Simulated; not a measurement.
## CuO under changes of volume

One of the cells (9.482 Å³/atom); the others are scaled copies at fixed shape and fractional positions:

```
Cu O
1.0
     0.00000    2.11656    2.11656
     2.11656    0.00000    2.11656
     2.11656    2.11656    0.00000
Cu O
1 1
Direct
  0.02950 0.02810 0.90803
  0.47050 0.47190 0.59197
```

The cell comes from a database or a generator and needn't be the stable form of this composition.

| Property | Result |
| --- | --- |
| Program | unnamed code |
| Functional | PBE |
| Potentials or basis | all-electron LAPW, scalar-relativistic |
| Cutoff | 512 eV (chosen from the basis error) |
| Basis error allowed | 0.0005 eV/atom |
| k mesh | 11 × 11 × 11 |
| Occupations | fermi-dirac, width 0.05 eV |
| Spin | no spin polarisation |

```tsv
volume (Å³/atom)	energy over the lowest point (meV/atom)	pressure (GPa)	largest force (eV/Å)
8.913	135.02	34.9	1.421
9.103	97.53	28.8	1.245
9.292	66.88	23.4	1.081
9.482	42.38	18.4	0.930
9.671	?	?	?
9.861	9.46	10.0	0.659
10.051	0.00	6.4	0.539
```

What does the run at 9.671 Å³/atom give?

Energy over the lowest point 23.42 meV/atom; pressure 14.0 GPa; largest force 0.790 eV/Å.

Worked out: A Birch-Murnaghan fit of order 3 (a polynomial in V^(-2/3)) to the other rows has no minimum within the range. It gives 23.45 meV/atom at 9.671 Å³/atom, against the run's 23.42, and -dE/dV = 13.9 GPa, against 14.0.

Energies are extrapolated to zero smearing.

Caveats: an odd number of electrons without spin polarisation forces a metal; a magnetic or distorted state may lie lower; the run has no spin polarisation.

Timing: 7 timed runs behind this (PBE single point; inputs of 2 atoms) needed 2.5 to 3.2 min of wall time each (median 2.6 min), on one thread of AMD EPYC 7R43 (Zen 3). Launch command: `dft run input.yaml --threads 1 --pin off --max-ram 3072MiB --backend cpu --events-out ev --progress --plain --runs-dir out`. The hosts were shared, and the program was a development build.
